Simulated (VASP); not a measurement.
Wanted: the native input for a VASP 6.6.1 run.

| Property | Result |
| --- | --- |
| Task | single point |
| Functional | LDA |
| Potentials or basis | VASP PAW LDA potentials, release 64 (Mg, Zn, O) |
| Cutoff | 520 eV |
| k mesh | 10 × 10 × 10 |
| Occupations | gaussian, width 0.01 eV |
| Spin | no spin polarisation |
| Dipole correction | no |
| Further INCAR settings | ALGO = Normal; EDIFF = 1e-06; NBANDS = 21 |

The structure of MgZnO2 lies in POSCAR:

```
MgZnO2
1.0
    1.5003450122      0.8662245967      4.8749659892
   -1.5003450122      0.8662245967      4.8749659892
    0.0000000000     -1.7324491933      4.8749659892
Mg Zn O
1 1 2
Direct
    0.0000000000      0.0000000000      0.0000000000
    0.5000000000      0.5000000000      0.5000000000
    0.2522540991      0.2522540991      0.2522540991
    0.7477459009      0.7477459009      0.7477459009
```

The cell comes from a database or a generator and needn't be the stable form of this composition.

These files were run (other wordings do the same):

INCAR

```
  ALGO = Normal
  EDIFF = 1E-6
  ENCUT = 520
  ISIF = 2
  ISMEAR = 0
  LASPH = True
  LCHARG = False
  LREAL = False
  LWAVE = False
  NBANDS = 21
  NELM = 100
  PREC = Accurate
  SIGMA = 0.01
```

KPOINTS

```
k-points
0
Gamma
  10 10 10
```

Potentials or basis: VASP PAW LDA potentials, release 64 (Mg, Zn, O).

Command:

```sh
$ cat potpaw_LDA.64/Mg/POTCAR potpaw_LDA.64/Zn/POTCAR potpaw_LDA.64/O/POTCAR > POTCAR
$ mpirun -np 1 vasp_std > vasp.out
```

Results of the run:

* Pressure: -6.9 GPa
* Largest force: 0.018 eV/Å
* Band gap on the k mesh: 2.62 eV, indirect (least direct gap 2.96 eV)

Wall time 89 s on 1 thread of Intel(R) Xeon(R) 6975P-C (Granite Rapids) (shared host), peak memory 0.27 GiB.
